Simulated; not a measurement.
**Point defect: Co on a C site in C**

These are results of an electronic-structure code, DFT PBE+D3(BJ), scalar-relativistic, plane waves, PAW, not measurements. Settings: 420 eV cutoff, 3×3×3 k-mesh, Gaussian smearing of 0.01 eV, collinear spin.

Host crystal, relaxed:

```xyz
2
Lattice="2.1347 -1.2325 -0.0108 2.1347 1.2325 -0.0108 -1.4016 0.0000 3.3811" Properties=species:S:1:pos:R:3 pbc="T T T"
C     3.5578    0.0000   -0.0176
C    -0.6901    0.0000    3.3771
```

Supercell of 36 atoms, rows in host cell vectors: -3 3 0; 0 3 0; -2 1 -2. Atoms relax at the host's cell, keeping the symmetry that the supercell leaves at the site. The cell is small, so energies carry finite-size errors of tenths of an eV. The host is a metal. Atoms are taken from and returned to the elements' standard states.

The starting moments weren't kept.

Defect: Co on a C site at (0.833, 0.833, 0.000) of the host cell.

Task: What is the formation energy of the neutral defect?

Result: 4.80 eV.

Task: Does the neutral defect carry a moment, and how do its surroundings relax?

Result: It changes the cell's moment by 0.19 μB. The nearest neighbours before are 3 C at 1.42 Å; after relaxation the atoms near the site are 3 C at 1.78 Å, 1 C at 2.14 Å, 3 C at 2.62 Å; the largest move is 1.15 Å.

Run times: 3 of the runs behind this (inputs of 2 to 36 atoms) needed 6.6 s to 21 min of wall time each, on 1 to 4 threads of various Arm Neoverse and Intel Xeon processors. The machines were shared, and the program was a development build.
